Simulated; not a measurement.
InP:

```
CELL_PARAMETERS angstrom
0.00000 2.93050 2.93050
2.93050 0.00000 2.93050
2.93050 2.93050 0.00000
ATOMIC_POSITIONS crystal
In 0.00000 0.00000 0.00000
P 0.75000 0.75000 0.75000
```

Base run:

| Quantity | Value |
| --- | --- |
| Program | unnamed code |
| Functional | r2SCAN |
| Potentials or basis | all-electron LAPW, scalar-relativistic |
| Cutoff | 245 eV (chosen from the basis error) |
| Basis error allowed | 0.001 eV/atom |
| k mesh | 8 × 8 × 8 |
| Occupations | fermi-dirac, width 0.05 eV |
| Spin | no spin polarisation |

Its results: band gap on the k mesh 1.16 eV, direct; pressure 1.7 GPa.

Problem. After a change of settings the same cell gave: band gap on the k mesh 0.48 eV, direct; pressure -1.2 GPa. Which change was it?
A. functional from r2SCAN to PBEsol; k mesh from 8 × 8 × 8 to 6 × 6 × 6
B. functional from r2SCAN to LDA
C. functional from r2SCAN to RPBE; occupations from fermi-dirac, width 0.05 eV to gaussian, width 0.05 eV
D. functional from r2SCAN to PBEsol

Solution. B.

r2SCAN gives the wider gap, since meta-GGAs in the generalised Kohn-Sham scheme recover part of the derivative discontinuity.

Caveats: spin-orbit coupling is left out, which moves the levels of the heavy elements.

Runs at the PBE level aren't shown here.

Time and hardware: 8 timed runs behind this (inputs of 2 atoms) took 14 to 17 s of wall time each (median 17 s), on one thread of various Arm Neoverse and Intel Xeon processors. Among them: RPBE single point, 14 s; RPBE band structure, 17 s. The times give a sense of scale, and aren't a controlled comparison. The hosts were shared, so the times are rough. The program was a development build.
